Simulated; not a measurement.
# NaFeO2 (R-3m): single point with PBE

Aim: the single point of NaFeO2 with PBE.

All numbers are computed with an electronic-structure code; they aren't measurements. Logs are shortened: lines on timing, memory, paths and dates and some standing lists are left out, and cuts for length are marked.

### 1 The structure

It takes space group R-3m (No. 166, trigonal). The conventional cell has a = 3.019 Å, b = 3.019 Å, c = 15.934 Å, α = 90.00°, β = 90.00°, γ = 120.00°. Na (site symmetry -3m) has 6 O at 2.49 Å as nearest neighbours. Around Fe (site symmetry -3m) lie 6 O at 1.95 Å. O (site symmetry 3m) has 3 Fe at 1.95 Å as nearest neighbours.

### 2 Single point, PBE, collinear spin, ferromagnetic start

The input, input.yaml:

```yaml
crystal:
  lattice:
    - [1.50936933, 0.87143479, 5.31135613]
    - [-1.50936933, 0.87143479, 5.31135613]
    - [0.0, -1.74286957, 5.31135613]
  atoms:
    - { symbol: Na, position: [0.0, 0.0, 0.0] }
    - { symbol: Fe, position: [0.5, 0.5, 0.5], spin: 4.5 }
    - { symbol: O, position: [0.222, 0.222, 0.222] }
    - { symbol: O, position: [0.778, 0.778, 0.778] }
hamiltonian:
  xc: pbe
  pseudopotentials: { kind: paw }
magnetization:
  spin_polarized: true
kpoints:
  mp_grid: { grid: [10, 10, 10] }
scf:
  occupations: { method: fermi_dirac, width: 0.05 }
output:
  forces: true
  stress: true
  eigenvalues: true
  write_density: true
  write_potential: true
  elf: true
  volumetric_format: npy
```

Potentials or basis: built-in PAW.

On the command line:

```sh
dft run input.yaml --threads 2 --pin off --max-ram 5120MiB --backend cpu --events-out ev --progress --plain --runs-dir out
```

The log of the run:

```text
Warning: where an SCF of this run starts from atoms to list the orders of its open shells, Fe (site 1, from 0) starts with 4.00 μB on its 3d shell, in the place of the 4.50 μB that the deck gives it: its open shells can hold no more by Hund's first rule. To start from spheres of the given moment, type scf.initial_density.shell_occupations: []
Warning: RAYON_NUM_THREADS=2 ignored (pool sized by the plan → 2); use --threads N
basis.fft_grid_basis auto: the FFT boxes are laid along the combinations [[1, -1, 0], [0, 1, 0], [0, -1, 1]] of the cell's own vectors, 3.019, 5.590 and 3.019 Å long. The dense box has 24×40×24 points. Along the cell's own vectors, as sized, it would have 40×40×40, 2.78 times as many. Of the 12 symmetry operations that the crystal satisfies within crystal.symmetry.tolerance (time reversal apart; of a slab, those that keep its plane) the dense box along the cell's own vectors carries 12, and the one as laid loses 8 of those. basis.fft_grid_basis: typed keeps the cell's own vectors: state it where this run's energies or levels are differenced outside the engine with another run's, or held beside a run that keeps those vectors. Those combinations have planes normal to reciprocal vector 3, as the cell's own vectors have. Each planar average written beside output.write_density, output.write_potential has a row for each plane of the box: 24. The volumetric files lie along those combinations, not along the cell's own vectors: a cube or XSF file states them, and fields.json those of NumPy files.
Engine: dft, x86_64-unknown-linux-gnu
Pseudopotentials: kind: paw
Pseudopotential: Na, paw, valence charge 9, recommended cutoff 420 eV (normal), Na.paw
Pseudopotential: Fe, paw, valence charge 16, recommended cutoff 420 eV (normal), Fe.paw
Pseudopotential: O, paw, valence charge 6, recommended cutoff 420 eV (normal), O.paw
Functional definition: PBE
  parameter kappa = 0.804
  parameter beta = 0.06672455060314922
  exchange = pbe_x(kappa = kappa, mu = beta*pi^2/3)
  correlation = pbe_c(beta = beta)
Crystal: 4 atoms, lattice volume = 41.917 Å³
Basis set: ecut = 420 eV, 803 PW (Γ), FFT grids on a1−a2, a2, −a2+a3, exchange–correlation on 48×80×48 points (8 copies of the dense FFT grid, shifted against one another)
Bands: 25, of which v1, the nominal top of the filled ones, is band 19 counted from 1 (18 counted from 0)
Symmetry: 12 space group operations
Space group: R-3m (ITA 166), of the structure as read, at distance tolerance 3.5e-5 Å
Magnetic group: BNS 166.97 (UNI 1327), of the structure as read, at distance tolerance 3.5e-5 Å
k-points: 116 of 1000
Non-local potential: Na, projectors of the file, l = 0: 3, l = 1: 2, l = 2: 1
Non-local potential: Fe, projectors of the file, l = 0: 3, l = 1: 2, l = 2: 3, l = 3: 1
Non-local potential: O, projectors of the file, l = 0: 2, l = 1: 2, l = 2: 1
PAW form: soft (Blöchl's): semilocal exchange-correlation on the pseudo side does not see the compensation charge
PAW one-centre angular grid: Na, 110 points (default); XC on 64 Gauss nodes
PAW one-centre angular grid: Fe, 590 points (default); XC on 64 Gauss nodes
PAW one-centre angular grid: O, 110 points (default); XC on 64 Gauss nodes
Initial density: superposition of atomic densities (chi_scale 0.1, normalization cell, long waves kept (reshape's long-wave potential 0.18 eV rms))
Starting moments: Σ|m| = 4.5 μB on 1 of 4 sites
Initial wavefunctions: pseudopotential atomic-orbital guess
Functional: x = pbe(κ = 0.804, μ = 0.2195149727645171), c = pbe(β = 0.06672455060314922)
SCF iter   1: F=—  HF=-7102.040039 eV  |F-HF|=—  |Δ(HF+E_count)|=         —  Δρ=9.34e-2 (↑5.28e-2 ↓9.34e-2)  dr2=3.39e0  dr2_m=1.16e0  M=2.820 μB ∫|m|=2.863 μB  β_m=0.30  ethr=3.10e-3  ⟨swp⟩=5.5  Hψ=22204  notcnv=0
Mixer restart at iter 1: flushing history
preconditioner: auto → Kerker (q_TF=auto, 2.672 Å⁻¹)  [metal: Δε(μ)=0.005 eV  Ē_g=16.760 eV  σ=0.050 eV  W_gap=0.03  n_scr=16 (ndim 8)  ℏωp=29.8 eV  f_vac=0.000  D(μ)=4.13/eV (n_scr^D=48)]
spin=Collinear: Kerker preconditioning applied to the charge; magnetization (m = ρ↑ − ρ↓) channel mixes plain (no charge-response kernel on spin).
SCF iter   2: F=—  HF=-7101.823764 eV  |F-HF|=—  |Δ(HF+E_count)|=   2.16e-1  Δρ=4.71e-2 (↑3.52e-2 ↓4.71e-2)  dr2=1.15e0  dr2_m=3.69e-1  M=3.027 μB ∫|m|=3.043 μB  β_m=0.45  ethr=3.10e-3  ⟨swp⟩=2.7  Hψ=11523  notcnv=0  defer=189
SCF iter   3: F=—  HF=-7101.713764 eV  |F-HF|=—  |Δ(HF+E_count)|=   1.10e-1  Δρ=3.05e-2 (↑2.34e-2 ↓3.05e-2)  dr2=3.61e-1  dr2_m=2.14e-1  M=2.852 μB ∫|m|=2.872 μB  β_m=0.64  ethr=3.10e-3  ⟨swp⟩=2.0  Hψ=9289  notcnv=0  defer=190
SCF iter   4: F=—  HF=-7102.230822 eV  |F-HF|=—  |Δ(HF+E_count)|=         —  Δρ=1.08e-1 (↑1.03e-1 ↓1.08e-1)  dr2=2.19e-1  dr2_m=4.09e0  M=1.012 μB ∫|m|=1.123 μB  β_m=0.64  ethr=9.76e-4  ⟨swp⟩=2.6  Hψ=10265  notcnv=0  defer=190
Mixer restart at iter 4: flushing history
SCF iter   5: F=—  HF=-7102.076318 eV  |F-HF|=—  |Δ(HF+E_count)|=   1.55e-1  Δρ=4.48e-2 (↑4.48e-2 ↓4.30e-2)  dr2=4.37e-2  dr2_m=6.93e-1  M=1.000 μB ∫|m|=1.056 μB  β_m=0.82  ethr=5.93e-4  ⟨swp⟩=3.0  Hψ=10569  notcnv=0  defer=173
SCF iter   6: F=—  HF=-7102.064553 eV  |F-HF|=—  |Δ(HF+E_count)|=   1.18e-2  Δρ=8.60e-3 (↑7.40e-3 ↓8.60e-3)  dr2=8.14e-2  dr2_m=1.14e-3  M=1.000 μB ∫|m|=1.028 μB  β_m=0.68  ethr=1.18e-4  ⟨swp⟩=2.5  Hψ=12262  notcnv=0  defer=229
SCF iter   7: F=—  HF=-7102.050375 eV  |F-HF|=—  |Δ(HF+E_count)|=   1.42e-2  Δρ=3.27e-3 (↑2.33e-3 ↓3.27e-3)  dr2=4.85e-3  dr2_m=9.36e-4  M=1.000 μB ∫|m|=1.028 μB  β_m=0.84  ethr=1.18e-4  ⟨swp⟩=2.9  Hψ=12672  notcnv=0  defer=259
SCF iter   8: F=—  HF=-7102.051705 eV  |F-HF|=—  |Δ(HF+E_count)|=   1.33e-3  Δρ=1.42e-3 (↑7.55e-4 ↓1.42e-3)  dr2=1.34e-3  dr2_m=1.50e-4  M=1.000 μB ∫|m|=1.028 μB  β_m=0.88  ethr=1.31e-5  ⟨swp⟩=2.0  Hψ=11522  notcnv=0  defer=273
SCF iter   9: F=—  HF=-7102.051808 eV  |F-HF|=—  |Δ(HF+E_count)|=   1.03e-4  Δρ=6.56e-4 (↑3.52e-4 ↓6.56e-4)  dr2=2.62e-4  dr2_m=3.10e-5  M=1.000 μB ∫|m|=1.028 μB  β_m=0.94  ethr=3.62e-6  ⟨swp⟩=2.0  Hψ=8634  notcnv=0  defer=274
SCF iter  10: F=—  HF=-7102.051812 eV  |F-HF|=—  |Δ(HF+E_count)|=   3.90e-6  Δρ=3.80e-4 (↑3.80e-4 ↓2.47e-4)  dr2=1.34e-4  dr2_m=3.42e-6  M=1.000 μB ∫|m|=1.029 μB  β_m=0.97  ethr=7.09e-7  ⟨swp⟩=2.0  Hψ=10136  notcnv=0  defer=274
SCF iter  11: F=—  HF=-7102.051806 eV  |F-HF|=—  |Δ(HF+E_count)|=   5.72e-6  Δρ=1.49e-4 (↑1.49e-4 ↓1.14e-4)  dr2=3.07e-5  dr2_m=2.08e-7  M=1.000 μB ∫|m|=1.029 μB  β_m=0.97  ethr=3.63e-7  ⟨swp⟩=1.0  Hψ=5800  notcnv=0  defer=274
SCF iter  12: F=—  HF=-7102.051821 eV  |F-HF|=—  |Δ(HF+E_count)|=   1.49e-5  Δρ=4.01e-5 (↑2.64e-5 ↓4.01e-5)  dr2=2.50e-6  dr2_m=6.45e-8  M=1.000 μB ∫|m|=1.029 μB  β_m=0.98  ethr=8.31e-8  ⟨swp⟩=2.4  Hψ=8128  notcnv=0  defer=274
SCF iter  13: F=—  HF=-7102.051821 eV  |F-HF|=—  |Δ(HF+E_count)|=   3.06e-8  Δρ=1.62e-5 (↑1.56e-5 ↓1.62e-5)  dr2=5.28e-7  dr2_m=2.87e-9  M=1.000 μB ∫|m|=1.029 μB  β_m=0.87  ethr=6.75e-9  ⟨swp⟩=2.1  Hψ=8128  notcnv=0  defer=274
SCF iter  14: F=—  HF=-7102.051821 eV  |F-HF|=—  |Δ(HF+E_count)|=   1.78e-7  Δρ=1.41e-5 (↑1.01e-5 ↓1.41e-5)  dr2=2.63e-7  dr2_m=4.94e-9  M=1.000 μB ∫|m|=1.029 μB  β_m=0.94  ethr=1.43e-9  ⟨swp⟩=2.0  Hψ=9172  notcnv=0  defer=274
SCF iter  15: F=—  HF=-7102.051821 eV  |F-HF|=—  |Δ(HF+E_count)|=   1.87e-8  Δρ=5.13e-6 (↑4.21e-6 ↓5.13e-6)  dr2=4.00e-8  dr2_m=7.82e-10  M=1.000 μB ∫|m|=1.029 μB  β_m=0.97  ethr=7.11e-10  ⟨swp⟩=1.0  Hψ=5804  notcnv=0  defer=274
SCF iter  16: F=-7102.051821 eV  HF=-7102.051821 eV  |F-HF|=2.82e-11  |Δ(HF+E_count)|=   3.17e-9  Δρ=8.23e-7 (↑7.12e-7 ↓8.23e-7)  dr2=8.38e-10  dr2_m=1.71e-11  M=1.000 μB ∫|m|=1.029 μB  ethr=1.08e-10  ⟨swp⟩=9.5  Hψ=34409  notcnv=0
SCF 1 converged in 16 iterations: F = -7102.051821 eV  dr2 = 8.38e-10
SCF converged after 16 iterations
Magnetization: 1.0000 μB (19.0000 up, 18.0000 down)
Absolute magnetization: 1.0288 μB (∫|ρ↑−ρ↓|, with the PAW one-centre terms)
Spin contamination: 0.0086 ħ² per cell (⟨S²⟩ above its minimum at these occupations)
Per-site moments (μB) at R_I (Å): [(-0.00044845397033599593, 1.0258440709097405), (0.8390401733494766, 0.8056921240137002), (0.03186017743491186, 0.8056921240137002), (0.031860177434911895, 0.8056921240137002)]
Free energy (F): -7102.051821 eV
Harris-Foulkes:  -7102.051821 eV  (|F-HF|=2.82e-11)
Internal energy: -7102.025381 eV  (E = F + TS)
E sigma→0 (E₀):  -7102.038601 eV
Entropy (-TS):   -0.026440 eV (-6.610 meV/atom)
Fermi energy:    10.442156 eV
--- Per-component energies (eV) ---
  E_band       = -501.352520
  E_kinetic    = 819.133705
  E_local      = -4791.164357  (includes V_loc(G=0)·N_el)
  E_nonlocal   = 429.809119
  E_hartree    = 1917.707030
  E_xc         = -304.225720
  E_vxc        = -390.001448  (∫ρ·V_xc dr)
  E_paw        = -1942.590387  (= ΣΔE_a)
  E_vpaw       = -404.549006  (= ΣTr[D̂ρ^β])
  E_aug_tail   = 0.005611  (compensation charges beyond the density's cutoff)
  E_ewald      = -3230.700383
  E_smearing   = -0.026440  (= −TS)
  E_closure    = 0.000000  (closes the sum)
  Σ components = -7102.051821   (vs F -7102.051821, Δ=0.00e0)
--- Forces (eV/Å), atoms counted from 1 ---
  atom   1  Na     0.00000000     0.00000000     0.00000000
  atom   2  Fe     0.00000000     0.00000000     0.00000000
  atom   3  O      0.00000000     0.00000000     1.49535191
  atom   4  O      0.00000000    -0.00000000    -1.49535191
  max |Σ_I F_I| component: 2.96e-31 eV/Å
--- Stress (GPa, compression-positive) ---
       -4.442597       0.000000       0.000000
        0.000000      -4.442597       0.000000
        0.000000       0.000000      -0.197669
  P = ⅓ Tr σ = -3.0276 GPa (-30.276 kbar)
--- Band table (eV; the first three rows and the last of 232) ---
  k-point 0 ↑: bands = ["-77.4652", "-43.5545", "-43.5545", "-43.4256", "-42.0992", "-13.9989", "-13.9548", "-13.9548", "-9.9294", "-7.8516", "3.5486", "4.2921", "4.2921", "7.3102", "7.6318", "7.6318", "8.8283", "8.8283", "9.8620", "12.3399", "12.4540", "12.4540", "17.2192", "19.2309", "25.3527"]
  k-point 1 ↑: bands = ["-77.4647", "-43.5602", "-43.5558", "-43.4248", "-42.0971", "-13.9928", "-13.9771", "-13.9593", "-9.8239", "-7.8777", "3.6867", "4.1885", "4.3670", "6.9898", "7.3410", "7.4613", "9.0247", "9.0561", "9.8595", "12.1112", "12.3848", "12.7627", "17.5126", "19.4867", "24.7224"]
  k-point 2 ↑: bands = ["-77.4634", "-43.5751", "-43.5593", "-43.4226", "-42.0918", "-14.0344", "-13.9764", "-13.9709", "-9.5353", "-7.9494", "3.9186", "4.1263", "4.5735", "5.8813", "6.8372", "7.6706", "9.2336", "9.3422", "9.7940", "11.4808", "12.2598", "13.7036", "18.0106", "20.1902", "22.8230"]
  k-point 115 ↓: bands = ["-76.4553", "-42.6047", "-42.6047", "-42.3648", "-42.0989", "-14.0148", "-13.9552", "-13.9552", "-9.7547", "-7.9253", "4.4315", "4.5244", "4.5244", "6.2833", "7.6299", "7.6299", "9.7046", "9.7046", "11.0110", "12.9500", "12.9500", "13.8327", "16.3151", "18.8992", "25.8332"]
```

Wall time 23 s (2 threads of Intel Xeon at 2.70GHz, shared host); peak memory 0.51 GiB.

Results:

| Quantity | Value |
| --- | --- |
| Free energy | -7102.0518 eV |
| Pressure | -3.0 GPa |
| Largest force | 1.495 eV/Å |
| Band gap on the k mesh | none (metal or under the smearing width) |
| Net moment | 1.00 μB per cell |
| Absolute moment | 1.03 μB per cell |
| Site moments | Na -0.00; Fe +0.84; O +0.03 μB |

Forces in eV/Å, atoms in the order of the input:
```
Na   0.000  0.000  0.000
Fe   0.000  0.000  0.000
O    0.000  0.000  1.495
O    0.000  0.000 -1.495
```

Stress tensor (GPa, compression positive):
```
-4.44  0.00  0.00
 0.00 -4.44  0.00
 0.00  0.00 -0.20
```

Levels at points of the mesh, in eV from the Fermi level:
Spin up:
```tsv
k point	band 16	band 17	band 18	band 19	band 20	band 21	band 22	band 23
(0.00, 0.00, 0.00)	-2.81	-1.61	-1.61	-0.58	1.90	2.01	2.01	6.78
(0.00, 0.00, -0.50)	-3.68	-1.51	-1.25	-0.92	1.03	1.86	6.44	6.84
(0.00, -0.50, -0.50)	-3.42	-1.58	-1.25	-0.96	1.13	1.87	5.39	7.06
(-0.50, -0.50, -0.50)	-2.84	-1.61	-1.61	-0.53	2.03	2.03	3.33	5.69
```
Spin down:
```
              k point  band 15  band 16  band 17  band 18  band 19  band 20  band 21  band 22
   (0.00, 0.00, 0.00)    -2.78    -2.78    -0.74    -0.74     0.58     1.97     2.48     2.48
  (0.00, 0.00, -0.50)    -4.38    -3.59    -0.38    -0.22    -0.05     1.59     2.26     6.50
 (0.00, -0.50, -0.50)    -4.19    -3.34    -0.51    -0.22    -0.05     1.67     2.27     5.42
(-0.50, -0.50, -0.50)    -2.81    -2.81    -0.74    -0.74     0.57     2.51     2.51     3.39
```

Caveat: the pressure holds a Pulay correction of +0.6 GPa for the finite cutoff; the moment fell far below its start of 4.5 μB, so a state of higher moment may lie lower in energy; a cell with one magnetic atom can't hold antiferromagnetic order, which such compounds often take; semilocal functionals often make such compounds metallic where correlation or magnetic order opens a gap, which also shifts bond lengths; forces of over 1 eV/Å show positions far from the minimum, so gaps and moduli don't describe the material at rest.
